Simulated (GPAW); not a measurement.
# NdTe (Fm-3m) in GPAW: reference runs

Reference runs on NdTe: the cell as given and a disturbed copy.

All numbers are computed with GPAW 26.7.0; they aren't measurements. Logs are shortened: lines on timing, memory, paths and dates and some standing lists are left out, and cuts for length are marked. The log counts tension as positive stress, the text compression.

### 1 The structure

It takes space group Fm-3m (No. 225, cubic). The conventional cell has a = 6.262 Å, b = 6.262 Å, c = 6.262 Å, α = 90.00°, β = 90.00°, γ = 90.00°. Nd (site symmetry m-3m) is surrounded by 6 Te at 3.13 Å. Te (site symmetry m-3m) has 6 Nd at 3.13 Å as nearest neighbours.

### 2 Single point, PBE, collinear spin, ferromagnetic start (atoms moved at random, drawn with an rms of 0.05 Å)

Contents of run.py:

```python
from ase import Atoms
from ase.dft.bandgap import bandgap
from ase.io import write
from ase.units import GPa
from gpaw import GPAW, PW

atoms = Atoms(['Nd', 'Te'],
              cell=[[0.0, 3.131, 3.131],
                    [3.131, 0.0, 3.131],
                    [3.131, 3.131, 0.0]],
              scaled_positions=[[0.00619, 0.00062, -0.009679],
                                [0.501262, 0.498938, 0.503587]],
              pbc=True)
atoms.set_initial_magnetic_moments([3.0, 0.0])

calc = GPAW(mode=PW(800),
            xc='PBE',
            kpts={'size': (7, 7, 7), 'gamma': True},
            occupations={'name': 'fermi-dirac', 'width': 0.05},
            nbands=23,
            convergence={'density': 1e-05, 'energy': 1e-05},
            maxiter=150,
            txt='gpaw.txt')
atoms.calc = calc
energy = atoms.get_potential_energy()
forces = atoms.get_forces()
stress = atoms.get_stress()
calc.write('gs.gpw')
write('result.traj', atoms)
print(f'Energy: {energy:.6f} eV')
print('Forces (eV/A):')
print(forces.round(4))
print('Stress (GPa):', (stress / GPa).round(3))
print('Moments:', calc.get_magnetic_moments().round(3))
print('Fermi level:', round(calc.get_fermi_level(), 4), 'eV')
print(f'Gap: {bandgap(calc)[0]:.4f} eV, direct: {bandgap(calc, direct=True)[0]:.4f} eV')
```

Potentials or basis: GPAW PAW data sets (gpaw-data 1.2.1), pw.

On the command line:

```sh
$ OMP_NUM_THREADS=1 python run.py
```

gpaw.txt:

```text
__  _  _
 | _ |_)|_||  |
 |__||  | ||/\| - 26.7.0

Input parameters:
  mode=PW(ecut=800.0),
  convergence={'density': 1e-05, 'energy': 1e-05},
  kpts=MonkhorstPack(size=(7, 7, 7), gamma=True),
  maxiter=150,
  nbands=23,
  occupations=Occupations(name='fermi-dirac', width=0.05),
  xc=XC(name='PBE')

Diagonalizing LCAO Hamiltonian
Converting LCAO to pw mode

                 Te

       Nd

Atoms  # Å, Bohr magnetons
|   | symbol |         x |         y |        z |    initial magnetic moments |
|---|--------|-----------|-----------|----------|-----------------------------|
| 0 |     Nd | -0.028364 | -0.010924 | 0.021322 | ( 0.0000,  0.0000,  3.0000) |
| 1 |     Te |  3.138906 |  3.146182 | 3.131626 | ( 0.0000,  0.0000,  0.0000) |

Unit cell  # Å
| periodic |        x |        y |        z |  lengths |    angles |
|----------|----------|----------|----------|----------|-----------|
|      yes | 0.000000 | 3.131000 | 3.131000 | 4.427903 | 60.000000 |
|      yes | 3.131000 | 0.000000 | 3.131000 | 4.427903 | 60.000000 |
|      yes | 3.131000 | 3.131000 | 0.000000 | 4.427903 | 60.000000 |

Number of symmetries: 1
Symmetry operations  # r_c * U_cc + t_c -> r_c
|   | kind |            matrix            |
|---|------|------------------------------|
| 0 |  E   |  1, 0, 0,  0, 1, 0,  0, 0, 1 |

BZ-sampling:
  Number of BZ points: 343
  Number of IBZ points: 172

  Monkhorst-Pack size: [7, 7, 7]
  Monkhorst-Pack shift: [0, 0, 0]

K-points  # in reciprocal-cell coordinates
|     |                                coordinates |     weight |
|-----|--------------------------------------------|------------|
|   0 | (  0.00000000,   0.00000000,   0.00000000) | 0.00291545 |
|   1 | (  0.00000000,   0.00000000,   0.14285714) | 0.00583090 |
|   2 | (  0.00000000,   0.00000000,   0.28571429) | 0.00583090 |
|   3 | (  0.00000000,   0.00000000,   0.42857143) | 0.00583090 |
|   4 | (  0.00000000,   0.14285714,  -0.42857143) | 0.00583090 |
|   5 | (  0.00000000,   0.14285714,  -0.28571429) | 0.00583090 |
|   6 | (  0.00000000,   0.14285714,  -0.14285714) | 0.00583090 |
|   7 | (  0.00000000,   0.14285714,   0.00000000) | 0.00583090 |
|   8 | (  0.00000000,   0.14285714,   0.14285714) | 0.00583090 |
|   9 | (  0.00000000,   0.14285714,   0.28571429) | 0.00583090 |
| ... |                                            |            |
| 171 | (  0.42857143,   0.42857143,   0.42857143) | 0.00583090 |

Plane wave coefficients: 3170
Cutoff: 800.0 eV

Spin-components: 2 (collinear spins)
Bands:           23
Projectors:      13
Spin-degeneracy: 1
Datatype:        complex128

Density:
  Valence electrons: 20.0
  Components: 2
  Grid points: [30 30 30]
  Charge: 0.0  # |e|

Potential:
  Grid points: [30 30 30]

species:
  Nd:
    name:    Neodymium
    Z:       60.0
    valence: 14
    core:    46
    charge:  0.0  # [|e|]
    compensation charges:
      type: gauss
      rc: 0.35  # [Å]
      lmax: 2
    cutoffs:
      filter: 1.17  # [Å]
      core: 2.04  # [Å]
    projectors
    | kind |    occ | energy [eV] | rcut [Å] |
    |------|--------|-------------|----------|
    |   5s |  2.000 |     -40.464 |    1.164 |
    |   6s |  2.000 |      -3.502 |    1.164 |
    |   5p |  6.000 |     -22.090 |    1.164 |
    |   6p |  0.000 |      -1.232 |    1.164 |
    |   5d |  0.000 |      -1.918 |    1.164 |
    |   4f |  4.000 |      -1.747 |    1.164 |
    |    d |        |      25.294 |    1.164 |
    |    f |        |      25.464 |    1.164 |

    Using partial waves for Nd as LCAO basis

  Te:
    name:    Tellurium
    Z:       52.0
    valence: 6
    core:    46
    charge:  0.0  # [|e|]
    compensation charges:
      type: gauss
      rc: 0.36  # [Å]
      lmax: 2
    cutoffs:
      filter: 2.09  # [Å]
      core: 3.17  # [Å]
    projectors
    | kind |    occ | energy [eV] | rcut [Å] |
    |------|--------|-------------|----------|
    |   5s |  2.000 |     -15.089 |    1.180 |
    |   5p |  4.000 |      -5.955 |    1.196 |
    |    s |        |      12.123 |    1.180 |
    |    p |        |      21.256 |    1.196 |
    |    d |        |       0.000 |    1.238 |

    Using partial waves for Te as LCAO basis

Reference energy: -446671.577960  # eV

eigensolver:
  PPCG
  Converge bands: occupied
  niter=2

density mixing:
  MSR1-Mixer
  Pratt-step length: 0.05
  Maximum mixing coefficient: 0.75
  Old densities: 10
  SVD Regularization: 0.005
  Good broyden scale: 1.0
  Trust region scale: 1.0
  Backstep threshold: 4.0
  History deletion threshold: 6.0
  Fourier metric: weight=20.0, sigma=0.015

occupation numbers:
  Fermi-Dirac:
    width: 0.0500  # eV

poisson solver:
  ecut: 6400.0  # eV

xc functional:
  name: PBE with 2 nearest neighbor stencil

convergence criteria:
- Maximum integral of absolute [dens]ity change: 1e-05 electrons / valence electron
- Maximum [total energy] change in last 3 cyles: 1e-05 eV / valence electron
- Maximum integral of absolute [eigenst]ate change: 4e-08 eV^2 / valence electron
maximum number of iterations: 150

SCF iterations
|iter     | |      energy | eigst |  dens |  magmom |
|---------|-|-------------|-------|-------|---------|
|iter:   1| |  -18.239152 | +0.44 |       |  +3.0049|
|iter:   2| |  -12.384114 | -0.88 | -0.38 |  +2.8820|
|iter:   3| |  -11.675265 | -1.26 | -0.86 |  +2.8754|
|iter:   4| |  -11.689228 | -2.92 | -1.12 |  +2.9577|
|iter:   5| |  -11.753011 | -3.22 | -1.18 |  +3.3698|
|iter:   6| |  -11.772128 | -3.62 | -1.51 |  +3.7195|
|iter:   7| |  -11.771307 | -4.29 | -2.16 |  +3.7243|
|iter:   8| |  -11.771398 | -4.77 | -2.50 |  +3.7234|
|iter:   9| |  -11.771491c| -5.41 | -2.68 |  +3.7233|
|iter:  10| |  -11.771511c| -6.28 | -2.70 |  +3.7246|
|iter:  11| |  -11.771550c| -5.91 | -3.01 |  +3.7264|
|iter:  12| |  -11.771555c| -6.82 | -3.47 |  +3.7276|
|iter:  13| |  -11.771550c| -7.84c| -3.36 |  +3.7273|
|iter:  14| |  -11.771546c| -6.79 | -3.69 |  +3.7290|
|iter:  15| |  -11.771544c| -7.63c| -4.27 |  +3.7293|
|iter:  16| |  -11.771543c| -7.94c| -4.67 |  +3.7294|
|iter:  17| |  -11.771543c| -8.19c| -4.53 |  +3.7294|
|iter:  18| |  -11.771543c| -8.82c| -5.43c|  +3.7294|

Converged in 18 steps
Energy contributions relative to reference atoms: (reference = -446671.577960)

Energy contributions:
  Kinetic:         -10.848781
  Coulomb:           7.193359
  Zero:              1.321964
  External:          0.000000
  Xc:               -9.356884
  Entropy:          -0.162401
  Spinorbit:         0.000000
  ----------------------------
  Free energy:     -11.852743
  Extrapolated:    -11.771543

dipole moment: (-0.789155, -0.291555, -37.397138)  # |e|*Ang

Total magnetic moment: (0.000000, 0.000000, 3.729402)

Local magnetic moments
|        x |        y |         z |
|----------|----------|-----------|
| 0.000000 | 0.000000 |  3.333251 |  # Nd   0
| 0.000000 | 0.000000 | -0.046079 |  # Te   1

Fermi level: 9.179
Eigenvalues  # (at kpt = [0.000, 0.000, 0.000])
| band index |      eig [eV] | occ [0-1] |      eig [eV] | occ [0-1] |
|------------|---------------|-----------|---------------|-----------|
|          0 |       -28.342 |     1.000 |       -26.688 |     1.000 |
|          1 |        -9.559 |     1.000 |        -8.289 |     1.000 |
|          2 |        -9.559 |     1.000 |        -8.289 |     1.000 |
|          3 |        -9.559 |     1.000 |        -8.289 |     1.000 |
|          4 |        -3.077 |     1.000 |        -3.037 |     1.000 |
|          5 |         7.136 |     1.000 |         7.365 |     1.000 |
[... 8 lines left out ...]
|         14 |         9.551 |     0.001 |        11.577 |     0.000 |
|         15 |         9.797 |     0.000 |        11.577 |     0.000 |
|        ... |               |           |               |           |
|         22 |        21.153 |     0.000 |        21.671 |     0.000 |

No gap
No difference between direct/indirect transitions

Forces  # eV/Ang
|        x |        y |        z |
|----------|----------|----------|
|  0.22008 |  0.15811 | -0.12524 |  # Nd   0
| -0.22021 | -0.15820 |  0.12531 |  # Te   1

Stress tensor  # eV/Ang^3
|         x |         y |         z |
|-----------|-----------|-----------|
| -0.025444 |  0.000143 | -0.000114 |
|  0.000143 | -0.025127 | -0.000082 |
| -0.000114 | -0.000082 | -0.024999 |

# Writing to gs.gpw (mode='')
```

It took 15 min on 1 thread of Arm Neoverse V1, shared host; peak memory 0.78 GiB.

Results:

```
Free energy            : -11.8527 eV
Pressure               : 4.0 GPa
Largest force          : 0.299 eV/Å
Band gap on the k mesh : none (metal or under the smearing width)
Net moment             : 3.73 μB per cell
Site moments           : Nd +3.33; Te -0.05 μB
```

Forces in eV/Å, atoms in the order of the input:
```
Nd   0.220  0.158 -0.125
Te  -0.220 -0.158  0.125
```

Levels at points of the mesh, in eV from the Fermi level:
Spin up:
| k point | band 10 | band 11 | band 12 | band 13 | band 14 | band 15 |
| --- | --- | --- | --- | --- | --- | --- |
| (0.00, 0.00, 0.00) | 0.08 | 0.08 | 0.08 | 0.35 | 0.36 | 0.37 |
Spin down:
```csv
k point,band 5,band 6,band 7,band 8,band 9,band 10,band 11,band 12
"(0.00, 0.00, 0.00)",-12.22,-1.81,-1.81,-1.81,0.90,0.90,0.91,1.66
```

Caveat: one-centre terms of the f shell are cut off; the magnetic or orbital state may not be the lowest; spin-orbit coupling is left out, which moves the levels of the heavy elements; without U or exact exchange the f levels are misplaced, which can close gaps and shift moments and volumes.

### 3 Single point, PBE, collinear spin, ferromagnetic start

Changes to run.py since step 2:

```diff
@@ -10,4 +10,4 @@
                     [3.131, 3.131, 0.0]],
-              scaled_positions=[[0.00619, 0.00062, -0.009679],
-                                [0.501262, 0.498938, 0.503587]],
+              scaled_positions=[[0.0, 0.0, 0.0],
+                                [0.5, 0.5, 0.5]],
               pbc=True)
```

Potentials or basis: GPAW PAW data sets (gpaw-data 1.2.1), pw.

On the command line:

```sh
$ OMP_NUM_THREADS=1 python run.py
```

It took 75 s on 1 thread of Arm Neoverse V2, shared host; peak memory 0.27 GiB.

The run converged. Its results:

| Item | Value |
| --- | --- |
| Free energy | -11.8601 eV |
| Pressure | 4.0 GPa |
| Band gap on the k mesh | none (metal or under the smearing width) |
| Net moment | 3.73 μB per cell |
| Site moments | Nd +3.33; Te -0.05 μB |

Levels at points of the mesh, in eV from the Fermi level:
Spin up:
| k point | band 9 | band 10 | band 11 | band 12 | band 13 | band 14 | band 15 | band 16 |
| --- | --- | --- | --- | --- | --- | --- | --- | --- |
| (0.00, 0.00, 0.00) | -0.15 | 0.08 | 0.08 | 0.08 | 0.38 | 0.38 | 0.38 | 0.63 |
Spin down:
| k point | band 4 | band 5 | band 6 | band 7 | band 8 | band 9 | band 10 | band 11 | band 12 | band 13 |
| --- | --- | --- | --- | --- | --- | --- | --- | --- | --- | --- |
| (0.00, 0.00, 0.00) | -17.47 | -12.22 | -1.81 | -1.81 | -1.81 | 0.90 | 0.90 | 0.90 | 1.65 | 1.65 |

Caveat: one-centre terms of the f shell are cut off; the magnetic or orbital state may not be the lowest; spin-orbit coupling is left out, which moves the levels of the heavy elements; without U or exact exchange the f levels are misplaced, which can close gaps and shift moments and volumes. The state reached can hang on the start; a lower one may exist.
